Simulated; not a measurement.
The calculation used DFT PBE, scalar-relativistic, plane waves, PAW. Settings: cutoff 420 eV, Γ-centred meshes no coarser than 0.19 Å⁻¹ for metals and 0.3 Å⁻¹ for insulators (2π included), Gaussian smearing.

Temperature and zero-point effects are left out. Only the structures computed here compete, so a lower one can exist. The k mesh leaves about 4 meV/atom of noise in metals. Spin–orbit coupling is left out. No run is spin-polarised.

6 distinct structures were compared, and only named types are asked about.

Q: Which is lower for Re3B, the TiAl3 (D0_22) or the Cu3Au (L1_2) structure, and by how much?

A: The TiAl3 (D0_22) structure, by 177 meV/atom. It takes 13.3 Å³/atom against 13.3.

Q: Which is lower for Re3B, the Cu3Au (L1_2) or the Li3N structure, and by how much?

A: The Cu3Au (L1_2) structure, by 128 meV/atom. It takes 13.3 Å³/atom against 15.1.

Q: Which is lower for Re3B, the Cu3Au (L1_2) or the ReO3 structure, and by how much?

A: The Cu3Au (L1_2) structure, by 456 meV/atom. It takes 13.3 Å³/atom against 16.8.

Run times: 9 of the runs behind this (PBE cell relaxation; inputs of 4 to 12 atoms) took 14 s to 3.9 min of wall time each (median 87 s), on 1 to 2 threads of various AMD EPYC, Arm Neoverse and Intel Xeon processors (where recorded). Some hosts were shared with other jobs. The program was a development build.
